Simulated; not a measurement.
Lu2SeO2 (P-3m1) from a database of computed structures, relaxed with r2SCAN in a PAW code. The symmetry is P-3m1 (No. 164, trigonal); a = 3.742 Å, c = 6.681 Å in the conventional setting, 16.20 Å³ an atom. Lu is surrounded by 4 O at 2.23 Å and 3 Se at 2.91 Å; Se is surrounded by 6 Lu at 2.91 Å; O is surrounded by 4 Lu at 2.23 Å.

The axes x, y and z are those of this cell:
```yaml
crystal:
  lattice:
    - [3.74162, 0.00000, 0.00000]
    - [-1.87081, 3.24034, 0.00000]
    - [0.00000, 0.00000, 6.68124]
  atoms:
    - { symbol: Lu, position: [0.33333, 0.66667, 0.29149] }
    - { symbol: Lu, position: [0.66667, 0.33333, 0.70851] }
    - { symbol: Se, position: [0.00000, 0.00000, 0.00000] }
    - { symbol: O, position: [0.33333, 0.66667, 0.62568] }
    - { symbol: O, position: [0.66667, 0.33333, 0.37432] }
```

Unstrained: With PBE the valence top lies at A and the conduction bottom at Γ, 2.074 eV higher; the smallest vertical gap, at Γ, is 2.161 eV. With r2SCAN the valence top lies at A and the conduction bottom at Γ, 2.513 eV higher; the smallest vertical gap, at Γ, is 2.596 eV. With HSE06 the valence top lies at A and the conduction bottom at Γ, 3.032 eV higher; the smallest vertical gap, at Γ, is 3.111 eV. Meshes: PBE 12×12×4, r2SCAN 12×12×4, HSE06 6×6×2. Strains are changes of length per length. After each strain the atoms were relaxed again with r2SCAN within the symmetry that the strain leaves, so tilts or polar shifts that break it weren't tested; points keep the names that they have in the unstrained zone. No spin polarisation and no zero-point or thermal motion.

Problem. Apply uniaxial -0.59 % along z, other directions held. How far does the gap move, against the unstrained cell?

Solution. PBE: the gap goes from 2.074 to 2.119 eV (+0.045 eV). r2SCAN: the gap goes from 2.513 to 2.556 eV (+0.043 eV). HSE06: the gap goes from 3.032 to 3.080 eV (+0.048 eV). The r2SCAN energy rises by 0.4 meV an atom.

Problem. Estimate what biaxial +4.23 % in x and y, z held does to the gap.

Solution. PBE: the gap goes from 2.074 to 1.973 eV (-0.101 eV). r2SCAN: the gap goes from 2.513 to 2.416 eV (-0.097 eV). HSE06: the gap goes from 3.032 to 2.935 eV (-0.097 eV). The r2SCAN energy rises by 48.4 meV an atom.

Spin-orbit coupling is left out.

The meshes of the hybrids are coarse, so their gaps aren't converged to the digits shown.

Wall times with 5 atoms in the input: PBE single point (3 runs), 8.1 to 12 s each; r2SCAN single point (3 runs), 15 to 26 s each; HSE06 single point (3 runs), 80 s to 2.1 min each. They ran on 4 threads of Arm Neoverse V1. Launch command: `dft run input.yaml --threads 4 --pin off --max-ram 4608MiB --backend cpu --events-out ev --progress --plain --runs-dir out`. This isn't a like-for-like benchmark. The hosts were shared, and the program was a development build.
